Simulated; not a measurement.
EuNiGe3:

```
Eu Ge Ni
1.0
    -2.16576    2.16576    4.90648
     2.16576   -2.16576    4.90648
     2.16576    2.16576   -4.90648
Eu Ge Ni
1 3 1
Cartesian
  0.0000 0.0000 0.0160
  0.0000 0.0000 5.7228
  0.0000 2.1658 2.4275
  2.1658 0.0000 2.4275
  0.0000 0.0000 3.3947
```

The cell is a database's computed one.

Base run:

- Program: an electronic-structure code
- Functional: r2SCAN
- Potentials or basis: built-in PAW
- Cutoff: 500 eV
- Density cutoff: 2000 eV
- k mesh: 9 × 9 × 9
- Occupations: fermi-dirac, width 0.05 eV
- Spin: collinear spin, ferromagnetic start
- Starting moments: [7.0, 0.0, 0.0, 0.0, 1.0] μB

Its results: band gap on the k mesh none (metal or under the smearing width); pressure -0.2 GPa; net moment 6.80 μB per cell; site moments Eu +6.75; Ge -0.01, -0.02; Ni -0.03 μB; largest force 0.069 eV/Å.

Problem. After a change of settings the same cell gave: band gap on the k mesh none (metal or under the smearing width); pressure 7.6 GPa; net moment 6.76 μB per cell; site moments Eu +6.70; Ge -0.01; Ni -0.02 μB; largest force 0.146 eV/Å. Which change was it?
A. functional from r2SCAN to LDA; cutoff from 500 eV to 420 eV; density cutoff from 2000 eV to 1680 eV; hubbard terms from none to Eu f U = 7 eV, Ni d U = 6 eV; hubbard projectors from none to ortho-atomic (the default)
B. functional from r2SCAN to LDA; cutoff from 500 eV to 420 eV; density cutoff from 2000 eV to 1680 eV
C. functional from r2SCAN to PBEsol; cutoff from 500 eV to 420 eV; density cutoff from 2000 eV to 1680 eV
D. functional from r2SCAN to BLYP; cutoff from 500 eV to 420 eV; density cutoff from 2000 eV to 1680 eV

Solution. D.

Caveats: spin-orbit coupling is left out, which moves the levels of the heavy elements; without U or exact exchange the f levels are misplaced, which can close gaps and shift moments and volumes; the PAW data sets come from PBE, with cores solved anew for the run's functional, which leaves a small shift of forces and pressure; the magnetic or orbital state may not be the lowest (some runs); the potentials were made for another functional, which shifts forces and pressure (some runs).

Not every run made on this cell is shown here.

Wall-clock times with 5 atoms in the input: LDA band structure, 91 s; PBEsol+U band structure, 97 s; BLYP band structure, 1.9 min; PBEsol band structure, 2.8 min; LDA+U band structure, 3.2 min; r2SCAN band structure, 3.4 min. They ran on 2 threads of various Arm Neoverse and Intel Xeon processors. Launch command of the longest: `dft run input.yaml --threads 2 --pin off --max-ram 5632MiB --backend cpu --events-out ev --progress --plain --runs-dir out`. The times give a sense of scale, and aren't a controlled comparison. The hosts were shared with other jobs. The program was a development build.
